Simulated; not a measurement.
## TlS: energy along a strain

TlS, Pm-3m, a = 3.596 Å (as given, not relaxed at this level: -1.9 GPa). The structure is a Materials Project entry; whether it is the stable form wasn't checked. The program: PBE+D3(BJ), PAW, 420 eV, Γ-centred 14×14×14 mesh on 2 atoms, Gaussian smearing 0.15 eV; no spin polarisation. Cell vectors (Å): 3.596 0.000 0.000; 0.000 3.596 0.000; 0.000 0.000 3.596. The cell is strained by x per cent times the pattern (1 0 0 0 0 0) in the order xx yy zz yz xz xy (engineering shears), with fractional coordinates held. y is the free energy over the start, V0 = 23.243 Å³/atom.

```tsv
x (%)	y (meV/atom)
-4.00	-2.16
-3.00	-3.47
-2.00	-3.45
-1.00	-2.26
0.00	0.00
1.00	3.26
2.00	7.49
3.00	?
3.50	15.63
4.00	18.82
```

Question: Fit y = c1 x + c2 x² + c3 x³ to the other rows, get the stiffness along the pattern, and predict the missing energy.

Answer: Least squares on the rows shown. y = 2.7801 x + 0.51810 x² − 0.0098237 x³. The clamped-ion stiffness p·C·p = 2 × 5.181 eV × 160.2 / 23.243 Å³ = 71 GPa, which is C11 in these axes (second derivative at the start, which stands under stress). At x = 3.00 the fit asked for gives 12.74 meV/atom. The run gave 12.68 meV/atom, so the fit is 0.06 meV/atom too high, within twice the rms miss on the fitted rows (0.04 meV/atom).

Spin polarisation was left out, and a magnetic state may lie lower. Spin–orbit coupling is left out, which can shift energies with elements as heavy as these.

Cost: 10 of the runs behind this (PBE+D3(BJ) single point; inputs of 2 atoms) took 3.1 to 8.2 s of wall time each (median 6.9 s), on one thread (processor not recorded). Launch command: `dft run input.yaml --threads 1 --pin off --max-ram 1228MiB --backend cpu --events-out ev --progress --plain --runs-dir out`. The program was a development build.
